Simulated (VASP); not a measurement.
GaIr:

```xyz
2
Lattice="3.0285 0.0000 0.0000 0.0000 3.0285 0.0000 0.0000 0.0000 3.0285" Properties=species:S:1:pos:R:3 pbc="T T T"
Ga    0.0000    0.0000    0.0000
Ir    1.5143    1.5143    1.5143
```

The cell comes from a database or a generator and needn't be the stable form of this composition.

```yaml
Program: VASP 6.6.1
Task: relaxation of cell and atoms
Functional: PBE
Potentials_or_basis: VASP PAW PBE potentials, release 64 (Ga_d, Ir)
Cutoff: 600 eV
k_mesh: 6 × 6 × 6
Occupations: gaussian, width 0.1 eV
Spin: no spin polarisation
```

At the start: pressure 7.2 GPa; volume 13.89 Å³/atom.

Question: Where does the relaxation end?

Answer: Over 3 steps the energy falls by 9.3 meV/atom and the volume is 14.32 Å³/atom (+3.1 %); space group Pm-3m (No. 221, to 0.05 Å).

Step by step:
| step | energy change (eV) | largest force (eV/Å) | pressure (GPa) | volume (Å³) |
| --- | --- | --- | --- | --- |
| 1 | 0.0000 | 0.0000 | 7.21 | 27.78 |
| 2 | 0.0455 | 0.0000 | -11.12 | 30.37 |
| 3 | -0.0186 | 0.0000 | -0.14 | 28.65 |

Final structure:
```xyz
2
Lattice="3.0598 0.0000 0.0000 0.0000 3.0598 0.0000 0.0000 0.0000 3.0598" Properties=species:S:1:pos:R:3 pbc="T T T"
Ga    0.0000    0.0000    0.0000
Ir    1.5299    1.5299    1.5299
```

Timing: the PBE cell relaxation behind this (2 atoms in its input) needed 36 s of wall time on one MPI rank of Intel Xeon Platinum 8259CL (Skylake/Cascade Lake). The command was `mpirun -np 1 vasp_std > vasp.out`. The host was shared with other jobs, which can slow a run.
